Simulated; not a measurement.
A surface is cut from this relaxed crystal of ZnO:

```
Zn O
1.0
     0.00000    2.27437    2.27437
     2.27437    0.00000    2.27437
     2.27437    2.27437    0.00000
Zn O
1 1
Direct
  0.00000 0.00000 0.00000
  0.75000 0.75000 0.75000
```

Miller indices refer to the conventional cell of F-43m (No. 216), a = 4.549 Å, b = 4.549 Å, c = 4.549 Å, α = 90.00°, β = 90.00°, γ = 90.00°. The bulk's gap is 0.60 eV.

The (100) slab of 11 planes, 11.4 Å thick with 15 Å of vacuum as cut; outer planes O (top) and O (bottom).

All numbers below come from DFT PBEsol, scalar-relativistic, plane waves, PAW. Settings: cutoff 420 eV, Γ-centred mesh 11×11×1 on the computed 11-atom cell, Gaussian smearing of 0.05 eV; no spin polarisation. The cell repeats along c with a dipole correction in the vacuum.

The slab isn't stoichiometric (Zn5O6), so its surface energy depends on the chemical potentials; it is given with the excess atoms taken from the element's standard state, a limit at which the compound may itself be unstable, so the figure can be too low. This cut of an insulator is polar or leaves open shells, so the slab is metallic here; real surfaces compensate by reconstruction or adsorbates.

With the atoms at the bulk's places:

```yaml
Surface_energy_with_the_excess_atoms_taken_from_the_elements: 2.99 J/m²
Gap_of_the_slab_on_the_mesh: none (metal or semimetal)
Work_function: 8.99 eV
```

(1) What changes when all atoms relax within this surface cell and its symmetry?

Spin polarisation was left out, and a magnetic state may lie lower. Gaps are read on the k points sampled, so a band crossing between them can be missed.

Results:

(1) The energy falls by 0.513 J/m² a face, and the largest move is 0.31 Å.

| Quantity | Value |
| --- | --- |
| Surface energy with the excess atoms taken from the elements | 2.48 J/m² |
| Gap of the slab on the mesh | none (metal or semimetal) |
| Work function | 7.88 eV |

```tsv
plane (bottom to top)	atoms	spacing to next, bulk (Å)	relaxed (Å)	change (%)
1	O	1.137	0.786	-30.9
2	Zn	1.137	1.236	+8.7
3	O	1.137	1.079	-5.1
4	Zn	1.137	1.153	+1.4
5	O	1.137	1.126	-1.0
6	Zn	1.137	1.126	-1.0
7	O	1.137	1.153	+1.4
8	Zn	1.137	1.079	-5.1
9	O	1.137	1.236	+8.7
10	Zn	1.137	0.786	-30.9
11	O
```

The reference crystal is the zinc-blende form of ZnO, which isn't its usual structure.

Cost: 6 of the runs behind this (inputs of 2 to 11 atoms) took 0.83 s to 8.3 min of wall time each (median 10 s), on 1 to 4 threads of Arm Neoverse V1 (where recorded). Of these: PBEsol cell relaxation (2 atoms), 16 s on 2 threads; PBEsol single point (2 runs, 2 to 11 atoms), 4.8 to 96 s each on one thread; PBEsol relaxation (11 atoms), 8.3 min on one thread. The times give a sense of scale, and aren't a controlled comparison. Some hosts were shared, so the times are rough. The program was a development build.
